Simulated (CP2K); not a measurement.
CuPd (Skaergaardite) under changes of volume

One of the cells (13.339 Å³/atom); the others are scaled copies at fixed shape and fractional positions:

```
CELL_PARAMETERS angstrom
2.98800 0.00000 0.00000
0.00000 2.98800 0.00000
0.00000 0.00000 2.98800
ATOMIC_POSITIONS crystal
Pd 0.50000 0.50000 0.50000
Cu 0.00000 0.00000 0.00000
```

```yaml
Program: CP2K 2026.2
Functional: r2SCAN
Potentials_or_basis: POTENTIAL_UZH Pd GTH-SCAN-q18, Cu GTH-SCAN-q11; TZVP-MOLOPT-SCAN-GTH basis
Density_cutoff: 9184 eV
k_mesh: 9 × 9 × 9
Occupations: fermi-dirac, width 0.0259 eV
Spin: no spin polarisation
```

```tsv
volume (Å³/atom)	energy over the lowest point (meV/atom)	pressure (GPa)
12.538	39.66	15.4
12.805	20.95	10.5
13.072	7.26	6.0
13.339	?	?
13.605	0.00	-1.4
13.872	4.94	-4.5
14.139	14.73	-7.2
```

Question: What does the run at 13.339 Å³/atom give?

Answer: Energy over the lowest point 0.54 meV/atom; pressure 2.1 GPa.

Worked out: A Birch-Murnaghan fit of order 3 (a polynomial in V^(-2/3)) to the other rows has its minimum at 13.51 Å³/atom with B0 = V·E''(V) = 173 GPa (rough, since the energies scatter). It gives 0.89 meV/atom at 13.339 Å³/atom, against the run's 0.54, and -dE/dV = 2.3 GPa, against 2.1.

Energies are extrapolated to zero smearing.

Caveats: the basis of atomic orbitals isn't converged, which shifts pressures, moduli and gaps.

Run times: 7 timed runs behind this (r2SCAN single point; inputs of 2 atoms) needed 3.8 to 5.3 min of wall time each (median 4.1 min), on one thread of Arm Neoverse V1. Launch command: `OMP_NUM_THREADS=1 cp2k.psmp -i cupd_eos.inp -o cupd_eos.out`. The hosts were shared with other jobs.
